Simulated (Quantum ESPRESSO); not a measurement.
# Ta2C (P-3m1) in Quantum ESPRESSO: a series of runs, part 2 of 5

Quantum ESPRESSO 7.5. The steps go on from the part before.

### Step 3. Phonons, LDA

The input, pw.in:

```
&CONTROL
  calculation = 'scf'
  prefix = 'pwscf'
  outdir = './tmp'
  pseudo_dir = './pseudo'
  tprnfor = .true.
  tstress = .true.
  disk_io = 'low'
/
&SYSTEM
  ibrav = 0
  celldm(1) = 8
  nat = 3
  ntyp = 2
  ecutwfc = 56
  ecutrho = 448
  nbnd = 22
  occupations = 'smearing'
  smearing = 'mv'
  degauss = 0.01469973
/
&ELECTRONS
  conv_thr = 6d-10
  electron_maxstep = 120
  mixing_beta = 0.5
/
ATOMIC_SPECIES
Ta   180.9479 ta_lda_v1.uspp.F.UPF
C     12.0110 c_lda_v1.2.uspp.F.UPF
CELL_PARAMETERS alat
  0.7336625463094   0.0000000000000   0.0000000000000
 -0.3668312731547   0.6353704029058   0.0000000000000
  0.0000000000000   0.0000000000000   1.1684176628561
ATOMIC_POSITIONS crystal
Ta     0.6666666667    0.3333333333    0.7479900000
Ta     0.3333333333    0.6666666667    0.2520100000
C      0.0000000000    0.0000000000    0.0000000000
K_POINTS automatic
8 8 5 0 0 0
```

The input, relax.in:

```
&CONTROL
  calculation = 'vc-relax'
  prefix = 'pwscf'
  outdir = './tmp'
  pseudo_dir = './pseudo'
  tprnfor = .true.
  tstress = .true.
  disk_io = 'low'
  nstep = 40
  forc_conv_thr = 0.0001
  etot_conv_thr = 1d-06
/
&SYSTEM
  ibrav = 0
  celldm(1) = 8
  nat = 3
  ntyp = 2
  ecutwfc = 56
  ecutrho = 448
  nbnd = 22
  occupations = 'smearing'
  smearing = 'mv'
  degauss = 0.01469973
/
&ELECTRONS
  conv_thr = 6d-10
  electron_maxstep = 120
  mixing_beta = 0.5
/
&IONS
  ion_dynamics = 'bfgs'
/
&CELL
  cell_dynamics = 'bfgs'
  press = 0
  press_conv_thr = 0.2
/
ATOMIC_SPECIES
Ta   180.9479 ta_lda_v1.uspp.F.UPF
C     12.0110 c_lda_v1.2.uspp.F.UPF
CELL_PARAMETERS alat
  0.7336625463075  -0.0000000000000   0.0000000000000
 -0.3668312731537   0.6353704029075   0.0000000000000
  0.0000000000000   0.0000000000000   1.1684176628561
ATOMIC_POSITIONS crystal
Ta     0.6666666667    0.3333333333    0.7479900000
Ta     0.3333333333    0.6666666667    0.2520100000
C      0.0000000000    0.0000000000    0.0000000000
K_POINTS automatic
8 8 5 0 0 0
```

The input, scf2.in:

```
&CONTROL
  calculation = 'scf'
  prefix = 'pwscf'
  outdir = './tmp'
  pseudo_dir = './pseudo'
  tprnfor = .true.
  tstress = .true.
  disk_io = 'low'
/
&SYSTEM
  ibrav = 0
  celldm(1) = 8
  nat = 3
  ntyp = 2
  ecutwfc = 56
  ecutrho = 448
  nbnd = 22
  occupations = 'smearing'
  smearing = 'mv'
  degauss = 0.01469973
/
&ELECTRONS
  conv_thr = 1d-13
  electron_maxstep = 120
  mixing_beta = 0.5
  startingpot = 'file'
  startingwfc = 'file'
/
ATOMIC_SPECIES
Ta   180.9479 ta_lda_v1.uspp.F.UPF
C     12.0110 c_lda_v1.2.uspp.F.UPF
CELL_PARAMETERS alat
  0.7270716014593  -0.0000000000068   0.0000000000000
 -0.3635358007237   0.6296624772374   0.0000000000000
  0.0000000000000   0.0000000000000   1.1546883118933
ATOMIC_POSITIONS crystal
Ta     0.6666666667    0.3333333333    0.7463528381
Ta     0.3333333333    0.6666666667    0.2536471619
C      0.0000000000    0.0000000000    0.0000000000
K_POINTS automatic
8 8 5 0 0 0
```

The input, ph.in:

```
phonons of Ta2C
&INPUTPH
  prefix = 'pwscf'
  outdir = './tmp'
  tr2_ph = 1d-18
  fildyn = 'dyn'
  niter_ph = 90
  alpha_mix(1) = 0.4
/
0.0000000000 0.0000000000 0.0000000000
```

The input, dynmat.in:

```
&INPUT
  fildyn = 'dyn'
  asr = 'crystal'
  filout = 'dynmat.disp'
  fileig = 'dynmat.eig'
/
```

Potentials or basis: GBRV 1.5 LDA.

Run with:

```console
$ OMP_NUM_THREADS=1 mpirun -n 4 pw.x -nk 4 -in pw.in > pw.out
$ OMP_NUM_THREADS=1 mpirun -n 4 pw.x -nk 4 -in relax.in > relax.out
$ OMP_NUM_THREADS=1 mpirun -n 4 pw.x -nk 4 -in scf2.in > scf2.out
$ OMP_NUM_THREADS=1 mpirun -n 4 ph.x -nk 4 -in ph.in > ph.out
$ OMP_NUM_THREADS=1 mpirun -n 1 dynmat.x -in dynmat.in > dynmat.out
```

pw.out:

```text
This program is part of the open-source Quantum ESPRESSO suite
     for quantum simulation of materials; please cite
[... 6 lines left out ...]
     using ibrav=0 with symmetry is DISCOURAGED, use correct ibrav instead

     K-points division:     npool     =       4
     Subspace diagonalization in iterative solution of the eigenvalue problem:
     a serial algorithm will be used

     G-vector sticks info
     --------------------
     sticks:   dense  smooth     PW     G-vecs:    dense   smooth      PW
     Sum        1069     517    163                44655    15729    2623

     Using Slab Decomposition

     bravais-lattice index     =            0
     lattice parameter (alat)  =       8.0000  a.u.
     unit-cell volume          =     278.8633 (a.u.)^3
     number of atoms/cell      =            3
     number of atomic types    =            2
     number of electrons       =        30.00
     number of Kohn-Sham states=           22
     kinetic-energy cutoff     =      56.0000  Ry
     charge density cutoff     =     448.0000  Ry
     scf convergence threshold =      6.0E-10
     mixing beta               =       0.5000
     number of iterations used =            8  plain     mixing
     Exchange-correlation= SLA  PZ   NOGX NOGC
                           (   1   1   0   0   0   0   0)

     celldm(1)=   8.000000  celldm(2)=   0.000000  celldm(3)=   0.000000
     celldm(4)=   0.000000  celldm(5)=   0.000000  celldm(6)=   0.000000

     crystal axes: (cart. coord. in units of alat)
               a(1) = (   0.733663   0.000000   0.000000 )
               a(2) = (  -0.366831   0.635370   0.000000 )
               a(3) = (   0.000000   0.000000   1.168418 )

     reciprocal axes: (cart. coord. in units 2 pi/alat)
               b(1) = (  1.363024  0.786943 -0.000000 )
               b(2) = (  0.000000  1.573885  0.000000 )
               b(3) = (  0.000000 -0.000000  0.855858 )

     PseudoPot. # 1 for Ta read from file:
     ta_lda_v1.uspp.F.UPF
     Pseudo is Ultrasoft + core correction, Zval = 13.0
     Generated by new atomic code, or converted to UPF format
     Using radial grid of  921 points,  7 beta functions with:
                l(1) =   0
                l(2) =   0
                l(3) =   1
                l(4) =   1
                l(5) =   2
                l(6) =   2
                l(7) =   3
     Q(r) pseudized with  6 coefficients,  rinner =    1.300   1.300   1.300
                                                       1.300   1.300   1.300
                                                       1.300

     PseudoPot. # 2 for C  read from file:
     c_lda_v1.2.uspp.F.UPF
     Pseudo is Ultrasoft + core correction, Zval =  4.0
     Generated by new atomic code, or converted to UPF format
     Using radial grid of  721 points,  4 beta functions with:
                l(1) =   0
                l(2) =   0
                l(3) =   1
                l(4) =   1
     Q(r) pseudized with  8 coefficients,  rinner =    1.100   1.100   1.100

     atomic species   valence    mass     pseudopotential
     Ta               13.00   180.94790     Ta( 1.00)
     C                 4.00    12.01100     C ( 1.00)

     12 Sym. Ops., with inversion, found

   Cartesian axes

     site n.     atom                  positions (alat units)
         1        Ta     tau(   1) = (   0.3668313   0.2117901   0.8739647  )
         2        Ta     tau(   2) = (  -0.0000000   0.4235803   0.2944529  )
         3        C      tau(   3) = (   0.0000000   0.0000000   0.0000000  )

     number of k points=    40  Marzari-Vanderbilt smearing, width (Ry)=  0.0147
                       cart. coord. in units 2pi/alat
        k(    1) = (   0.0000000   0.0000000   0.0000000), wk =   0.0062500
        k(    2) = (   0.0000000   0.0000000   0.1711717), wk =   0.0125000
        k(    3) = (   0.0000000   0.0000000   0.3423433), wk =   0.0125000
        k(    4) = (   0.0000000   0.1967356   0.0000000), wk =   0.0375000
        k(    5) = (   0.0000000   0.1967356   0.1711717), wk =   0.0375000
        k(    6) = (   0.0000000   0.1967356   0.3423433), wk =   0.0375000
[... 32 lines left out ...]
        k(   39) = (  -0.1703781   0.6885747  -0.1711717), wk =   0.0750000
        k(   40) = (  -0.1703781   0.6885747  -0.3423433), wk =   0.0750000

     Dense  grid:    44655 G-vectors     FFT dimensions: (  40,  40,  64)

     Smooth grid:    15729 G-vectors     FFT dimensions: (  27,  27,  45)

     Initial potential from superposition of free atoms

     starting charge      29.9982, renormalised to      30.0000

     negative rho (up, down):  1.861E-01 0.000E+00
     Starting wfcs are   30 randomized atomic wfcs

     Self-consistent Calculation

     iteration #  1     ecut=    56.00 Ry     beta= 0.50
     Davidson diagonalization with overlap
     ethr =  1.00E-02,  avg # of iterations =  2.0

     negative rho (up, down):  1.916E-01 0.000E+00

     total energy              =    -295.24585640 Ry
     estimated scf accuracy    <       0.67983980 Ry

     iteration #  2     ecut=    56.00 Ry     beta= 0.50
     Davidson diagonalization with overlap
     ethr =  2.27E-03,  avg # of iterations =  2.8
[... 60 lines left out ...]
     iteration #  9     ecut=    56.00 Ry     beta= 0.50
     Davidson diagonalization with overlap
     ethr =  2.48E-11,  avg # of iterations =  2.9

     negative rho (up, down):  1.985E-01 0.000E+00

     End of self-consistent calculation

          k = 0.0000 0.0000 0.0000 (  1949 PWs)   bands (ev):

   -49.6936 -49.6264 -16.6517 -15.9743 -15.9743 -15.8630 -15.8630 -15.7777
     5.2993  11.3240  14.5417  14.5417  15.2210  18.1014  18.6160  18.6160
    19.2411  19.2411  20.4752  20.4752  21.0073  25.6390

          k = 0.0000 0.0000 0.1712 (  1948 PWs)   bands (ev):

   -49.6872 -49.6328 -16.5738 -15.9638 -15.9638 -15.8736 -15.8736 -15.8658
     5.4584  11.0600  14.4526  14.4526  15.4488  17.6976  18.2862  18.2862
    19.6665  19.6665  20.9952  20.9952  21.5436  24.5763
[... 55 lines left out ...]
          k = 0.0000 0.5902 0.3423 (  1988 PWs)   bands (ev):

   -49.6342 -49.6241 -16.5851 -16.4858 -16.0699 -16.0665 -16.0062 -15.9730
     6.7776  11.8700  13.5719  14.6115  15.5267  16.0048  17.3857  19.4463
    19.6347  21.5734  21.9167  22.5195  23.8747  26.9062

          k = 0.0000-0.7869 0.0000 (  1974 PWs)   bands (ev):

   -49.6350 -49.6126 -16.5840 -16.4232 -16.2677 -16.1647 -15.9838 -15.9454
     7.0867  11.4202  13.8319  14.1500  14.4522  16.3989  17.8995  21.4162
    21.5409  22.7288  23.1215  23.2475  23.4859  23.8697

          k = 0.0000-0.7869 0.1712 (  1972 PWs)   bands (ev):

   -49.6328 -49.6148 -16.6193 -16.4806 -16.1884 -16.1444 -15.9666 -15.9658
     7.0436  11.4255  13.7003  14.2831  14.8089  16.5677  17.7354  20.8015
    20.8100  22.3029  23.0648  23.0716  23.6325  24.9935

          k = 0.0000-0.7869 0.3423 (  1974 PWs)   bands (ev):

   -49.6272 -49.6203 -16.6391 -16.5783 -16.0916 -16.0576 -16.0208 -15.9720
     6.9790  11.4106  13.5735  14.5279  15.4850  16.8862  17.3569  19.8297
    19.8547  22.3414  22.9288  23.0131  23.2301  25.8626

          k = 0.1704 0.2951 0.0000 (  1965 PWs)   bands (ev):

   -49.6728 -49.6186 -16.5342 -16.1838 -16.1514 -16.0100 -15.9141 -15.8275
     6.0816  12.4881  12.6121  14.4573  15.7638  16.5292  17.8055  18.7991
    19.2875  20.0996  21.5297  22.3133  23.5988  25.3966
[... 115 lines left out ...]
          k = 0.0000 0.5902-0.3423 (  1988 PWs)   bands (ev):

   -49.6343 -49.6240 -16.5451 -16.5266 -16.0848 -16.0727 -15.9999 -15.9575
     6.8627  11.4895  13.5523  14.4990  15.4674  16.4426  17.4880  20.0452
    20.1523  21.3879  21.7312  22.0669  24.3168  26.0815

          k =-0.1704 0.4918-0.1712 (  1983 PWs)   bands (ev):

   -49.6486 -49.6172 -16.4634 -16.3822 -16.2233 -16.1220 -15.9837 -15.8924
     6.7584  11.8286  13.4500  14.0257  15.4309  16.3885  17.3588  19.5732
    20.5470  21.0313  21.9710  23.3467  23.8245  24.7468

          k =-0.1704 0.4918-0.3423 (  1973 PWs)   bands (ev):

   -49.6389 -49.6269 -16.4803 -16.4387 -16.1215 -16.0869 -16.0077 -15.9313
     6.7492  12.0365  13.3373  13.9523  15.9033  16.4720  17.1566  19.1849
    19.9401  20.8876  22.1506  22.4999  24.1390  25.1728

          k =-0.1704 0.6886-0.1712 (  1985 PWs)   bands (ev):

   -49.6329 -49.6147 -16.5634 -16.4553 -16.2336 -16.1441 -16.0304 -15.9449
     7.0962  11.5899  13.7447  13.9122  15.1953  16.5969  17.4568  20.3486
    21.1853  21.4646  22.7566  23.3631  24.2981  24.5214

          k =-0.1704 0.6886-0.3423 (  1974 PWs)   bands (ev):

   -49.6273 -49.6203 -16.5813 -16.5489 -16.1791 -16.1094 -16.0092 -15.9381
     7.0491  11.6293  13.6602  13.8675  15.8831  16.8350  17.4868  18.8794
    20.9087  21.4288  22.5353  23.2028  24.0793  25.4638

     the Fermi energy is    18.0751 ev

!    total energy              =    -295.51262907 Ry
     estimated scf accuracy    <          6.6E-11 Ry
     smearing contrib. (-TS)   =       0.00019701 Ry
     internal energy E=F+TS    =    -295.51282608 Ry

     The total energy is F=E-TS. E is the sum of the following terms:
     one-electron contribution =     -29.79006342 Ry
     hartree contribution      =      30.61337064 Ry
     xc contribution           =     -87.74098764 Ry
     ewald contribution        =    -208.59514566 Ry

     convergence has been achieved in   9 iterations

     negative rho (up, down):  1.985E-01 0.000E+00

     Forces acting on atoms (cartesian axes, Ry/au):

     atom    1 type  1   force =     0.00000000    0.00000000    0.00220978
     atom    2 type  1   force =    -0.00000000   -0.00000000   -0.00220978
     atom    3 type  2   force =    -0.00000000    0.00000000    0.00000000

     Total force =     0.003125     Total SCF correction =     0.000014

     Computing stress (Cartesian axis) and pressure

     negative rho (up, down):  1.985E-01 0.000E+00
          total   stress  (Ry/bohr**3)                   (kbar)     P=      -79.72
  -0.00051726  -0.00000000  -0.00000000          -76.09       -0.00       -0.00
  -0.00000000  -0.00051726  -0.00000000           -0.00      -76.09       -0.00
  -0.00000000  -0.00000000  -0.00059122           -0.00       -0.00      -86.97

=------------------------------------------------------------------------------=
   JOB DONE.
=------------------------------------------------------------------------------=
```

It took 5.2 min on 4 MPI ranks of Intel Xeon 6975P-C (Granite Rapids), shared host; peak memory 0.6 GiB.

Results:

| Quantity | Value |
| --- | --- |
| Free energy | -4020.6845 eV |
| Relaxed volume | 13.37 Å³/atom |
| Relaxed cell | a = 3.078 Å, b = 3.078 Å, c = 4.888 Å, α = 90.00°, β = 90.00°, γ = 120.00° |
| Space group after relaxing (to 0.05 Å) | P-3m1 (No. 164) |
| Pressure after relaxing | 0.0 GPa |
| Band gap on the k mesh | none (metal or under the smearing width) |
| Highest phonon frequency at Γ | 671 cm⁻¹ |

Step by step:
```csv
step,energy change (eV),largest force (eV/Å),pressure (GPa),volume (Å³)
1,0.0000,0.0568,-7.97,41.32
2,-0.0214,0.3829,4.15,39.67
3,-0.0301,0.1029,-0.18,40.17
4,-0.0305,0.0420,-0.12,40.14
5,-0.0306,0.0007,0.00,40.11
6,-0.0306,0.0001,0.00,40.11
```

Final structure:
```yaml
crystal:
  lattice:
    - [3.07800, 0.00000, 0.00000]
    - [-1.53900, 2.66562, 0.00000]
    - [0.00000, 0.00000, 4.88828]
  atoms:
    - { symbol: Ta, position: [0.66667, 0.33333, 0.74635] }
    - { symbol: Ta, position: [0.33333, 0.66667, 0.25365] }
    - { symbol: C, position: [0.00000, 0.00000, 0.00000] }
```

Phonon frequencies in cm⁻¹ (negative: imaginary):
```tsv
q point	frequencies
(0.000, 0.000, 0.000)	-6 -6 -6 123 123 209 660 671 671
```

Optical modes at Γ, degenerate ones joined:
| cm⁻¹ | components | symmetry | active in |
| --- | --- | --- | --- |
| 123 | 2 | Eg | Raman |
| 209 | 1 | A1g | Raman |
| 660 | 1 | A2u | IR |
| 671 | 2 | Eu | IR |

Caveat: the mesh is thin for the phonons of a metal. The run has no spin-orbit coupling, so splittings on Ta are missing.

[end of part 2 of 5]
